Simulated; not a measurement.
Wanted: the native input for a run.

```
Task                  : relaxation of cell and atoms
Functional            : PBEsol
Potentials or basis   : built-in PAW
Cutoff                : 420 eV (not typed: the program's choice for these potentials)
k mesh                : 10 × 10 × 10
Occupations           : fermi-dirac, width 0.05 eV
Spin                  : no spin polarisation
Target pressure       : 30 GPa
Target pressure (GPa) : 30
```

Crystal: HgTe.

```
Hg Te
1.0
    -3.04560    3.04560    1.55941
     3.04560   -3.04560    1.55941
     3.04560    3.04560   -1.55941
Hg Te
1 1
Direct
  0.75000 0.25000 0.50000
  0.00000 0.00000 0.00000
```

Measurements of this composition are mostly on another form, of space group No. 216.

One way to write it, as run:

input.yaml

```yaml
crystal:
  lattice:
    - [-3.045603, 3.045603, 1.55941]
    - [3.045603, -3.045603, 1.55941]
    - [3.045603, 3.045603, -1.55941]
  atoms:
    - { symbol: Hg, position: [0.75, 0.25, 0.5] }
    - { symbol: Te, position: [0.0, 0.0, 0.0] }
hamiltonian:
  xc: pbesol
  pseudopotentials: { kind: paw }
kpoints:
  mp_grid: { grid: [10, 10, 10] }
scf:
  occupations: { method: fermi_dirac, width: 0.05 }
output:
  forces: true
  stress: true
  eigenvalues: true
relax:
  f_tol: 0.01
  max_steps: 40
  cell: { stress_tol: 0.05, p_target: 30.0 }
```

Potentials or basis: built-in PAW.

Command:

```bash
$ dft run input.yaml --threads 2 --pin off --max-ram 5632MiB --backend cpu --events-out ev --progress --plain --runs-dir out
```

Results of the run:

```yaml
Relaxed_volume: 20.40 Å³/atom
Relaxed_cell: a = 4.020 Å, b = 4.020 Å, c = 4.020 Å, α = 97.50°, β = 97.50°, γ = 137.65°
Space_group_after_relaxing_to_0.05_Å: I-4m2 (No. 119)
Energy_change_on_relaxing_the_enthalpy_is_what_falls: +386.9 meV/atom
Ionic_steps: 8
Pressure_after_relaxing: 30.0 GPa
Band_gap_on_the_k_mesh: none (metal or under the smearing width)
```

Caveat: the volume moved by over 15 %; the plane-wave basis is chosen anew once the cell has moved, so the energies of steps on either side of that aren't comparable; the PAW data sets come from PBE, with cores solved anew for the run's functional, which leaves a small shift of forces and pressure.

Wall time 58 s on 2 threads of Arm Neoverse V1 (shared host), peak memory 0.45 GiB.
